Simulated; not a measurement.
## Structure search for LaNiBN

Computed with DFT PBE, scalar-relativistic, plane waves, PAW. All cells share a 420 eV cutoff and Γ-centred k meshes spaced at most about 0.3 Å⁻¹ (about 0.25 or finer for metals, 2π included). No spin polarisation.

Energies over the elements count from the elements' standard structures at the same level (N₂ as a molecule), with no fitted energy shifts.

These are static total energies at zero pressure. Only the structures computed here compete, so a lower one can exist. A magnetic state wasn't ruled out in cells without spin, among them P4/nmm, P3m1, P-3m1.

Invented guesses and database cells were relaxed alike, and ends that match in structure were merged. ΔE counts from the first row. Coordination counts B, La or Ni atoms around N (for each partner element, those within 1.25 times its shortest distance or 1.15 times the sum of covalent radii, where it is the nearest in units of that sum or under 1.3; a plus sign parts groups by distance over the sum of covalent radii). The ends were matched against large subsets of the Crystallography Open Database and the Materials Project, so a missing match doesn't prove that a structure is unreported.

| # | reached from | type and space group | atoms | Å³/atom | coordination | ΔE (meV/atom) | gap on mesh (eV) | in databases |
| --- | --- | --- | --- | --- | --- | --- | --- | --- |
| 1 | a cell as deposited in COD | P4/nmm (No. 129) | 8 | 13.1 | N 6 | 0 | 0.00 | COD |
| 2 | BaAlSiH type (P3m1) | P3m1 (No. 156) | 4 | 14.6 | N 4+3 | 434 | 0.00 | - |
| 3 | random cell | P-3m1 (No. 164) | 8 | 19.0 | N 4 | 530 | 0.00 | - |

The lowest: Space group P4/nmm (No. 129), tetragonal, a = 3.758 Å, c = 7.419 Å. La is surrounded by 5 N at 2.53–2.66 Å, 4 B at 2.98 Å and 4 Ni at 3.05 Å; around Ni lie 4 B at 2.15 Å, 4 Ni at 2.66 Å and 4 La at 3.05 Å; around B lie 1 N at 1.45 Å, 4 Ni at 2.15 Å and 4 La at 2.98 Å; N is surrounded by 1 B at 1.45 Å and 5 La at 2.53–2.66 Å. Its energy over the elements is −0.94 eV/atom. It is a structure that the Crystallography Open Database (COD) lists.

```xyz
8
Lattice="3.7584 0.0000 0.0000 0.0000 3.7584 0.0000 0.0000 0.0000 7.4190" Properties=species:S:1:pos:R:3 pbc="T T T"
La    1.8792    0.0000    1.3130
La    0.0000    1.8792    6.1060
Ni    0.0000    0.0000    3.7095
Ni    1.8792    1.8792    3.7095
B     0.0000    1.8792    2.6680
B     1.8792    0.0000    4.7510
N     0.0000    1.8792    1.2206
N     1.8792    0.0000    6.1984
```

The second: Space group P3m1 (No. 156), trigonal, a = 3.744 Å, c = 4.808 Å. La has 3 N at 2.56 Å, 3 B at 2.98 Å, 3 Ni at 3.11 Å and 3 Ni at 3.35 Å; Ni has 3 B at 2.17 Å, 3 N at 2.47 Å, 3 La at 3.11 Å and 3 La at 3.35 Å; around B lie 1 N at 1.40 Å, 3 Ni at 2.17 Å and 3 La at 2.98 Å; N has 1 B at 1.40 Å, 3 Ni at 2.47 Å and 3 La at 2.56 Å. Counting B, La or Ni atoms around N, the first has N 6 and the second has N 4+3. Cells relaxed within their symmetry can be saddle points.

```cif
data_structure
_symmetry_space_group_name_H-M 'P 1'
_symmetry_Int_Tables_number 1
_cell_length_a 3.7435
_cell_length_b 3.7435
_cell_length_c 4.8082
_cell_angle_alpha 90.000
_cell_angle_beta 90.000
_cell_angle_gamma 120.000
_cell_volume 58.35
loop_
_atom_site_label
_atom_site_type_symbol
_atom_site_fract_x
_atom_site_fract_y
_atom_site_fract_z
_atom_site_occupancy
La1 La 0.00000 0.00000 0.88361 1
Ni1 Ni 0.33333 0.66667 0.35011 1
B1 B 0.66667 0.33333 0.30933 1
N1 N 0.66667 0.33333 0.59986 1
```

Some structure types and database cells were kept out of the candidates from the start, so a known form may be missing.
